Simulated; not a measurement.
**Ba3PbO: straining the crystal, a shear that moves c along a**

The task here is to estimate one member of a computed series from the others.

Computed with an electronic-structure code (DFT PBEsol, scalar-relativistic, plane waves, PAW, unless a step's input says otherwise).

2 further runs of the same task are left out: 2 set aside as unsound or not needed.

### Starting point

It takes space group Pm-3m (No. 221, cubic). The conventional cell has a = 5.415 Å, b = 5.415 Å, c = 5.415 Å, α = 90.00°, β = 90.00°, γ = 90.00°. Ba (site symmetry 4/mmm) has 2 O at 2.71 Å in its first shell of neighbours. Pb (site symmetry m-3m) has 12 Ba at 3.83 Å in its first shell of neighbours. O (site symmetry m-3m) is surrounded by 6 Ba at 2.71 Å.

As a file:

```
Ba Pb O
1.0
     5.41507    0.00000    0.00000
     0.00000    5.41507    0.00000
     0.00000    0.00000    5.41507
Ba Pb O
3 1 1
Direct
  0.00000 0.50000 0.50000
  0.50000 0.00000 0.50000
  0.50000 0.50000 0.00000
  0.00000 0.00000 0.00000
  0.50000 0.50000 0.50000
```

This cell was relaxed beforehand with the same method: volume 31.76 Å³/atom, gap on the mesh none (metal).

Set-up of the first run:

File input.yaml:

```yaml
crystal:
  lattice:
    - [5.4150712088, 0.0, 0.0]
    - [0.0, 5.4150712088, 0.0]
    - [0.0, 0.0, 5.4150712088]
  atoms:
    - { symbol: Ba, position: [0.0, 0.5, 0.5] }
    - { symbol: Ba, position: [0.5, 0.0, 0.5] }
    - { symbol: Ba, position: [0.5, 0.5, 0.0] }
    - { symbol: Pb, position: [0.0, 0.0, 0.0] }
    - { symbol: O, position: [0.5, 0.5, 0.5] }
basis:
  ecutwfc: 420
kpoints:
  mp_grid: { grid: [8, 8, 8] }
hamiltonian:
  xc: pbesol
scf:
  occupations: { method: gaussian, width: 0.1 }
output:
  forces: true
  stress: true
  eigenvalues: true
```

Started as:

```console
$ dft run input.yaml --threads 1 --pin off --max-ram 2560MiB --backend cpu --events-out ev --progress --plain --runs-dir out
```

Among the steps run: The unstrained reference; The cell strained by +1.5 %; At +3.0 %; Strain +4.5 %; Strain +6.0 %; The cell strained by +9.0 %.

One table of the session follows, with a row left open; its other results are not shown here.

It belongs to the step «Energy and stress against strain (a metal throughout)». Lengths are those of the vectors of the cell that was run; stresses in GPa:

| strain (%) | ΔE (meV/atom) | c (Å) |
| --- | --- | --- |
| +0.0 | 0.0 | 5.415 |
| +1.5 | ? | ? |
| +3.0 | 2.5 | 5.418 |
| +4.5 | 5.6 | 5.421 |
| +6.0 | 10.0 | 5.425 |
| +9.0 | 22.5 | 5.437 |

**Question.** Estimate the row for strain (%) = +1.5.

Worked estimate for «ΔE (meV/atom)». A straight line through the neighbours (0.0, 0.0) and (3.0, 2.5) gives 0.0 + (2.5 − 0.0) × (1.5 − 0.0) / (3.0 − 0.0) = 1.2; a parabola fitted to 3 rows on both sides gives 0.6.

**Answer.** ΔE (meV/atom): 0.6; c (Å): 5.416. In «ΔE (meV/atom)» the line misses by +0.6 and the parabola by 0.0.

ΔE is over the unstrained cell. Stress in GPa, positive in compression, on the Cartesian axes of the input. 

Wall times with 5 atoms in the input: PBEsol single point (6 runs), 6 to 32 s each on one thread of Intel Xeon 6975P-C (Granite Rapids); PBEsol cell relaxation, 75 s on one thread of Arm Neoverse V1. The times give a sense of scale, and aren't a controlled comparison. The hosts were shared with other jobs. The program was a development build.
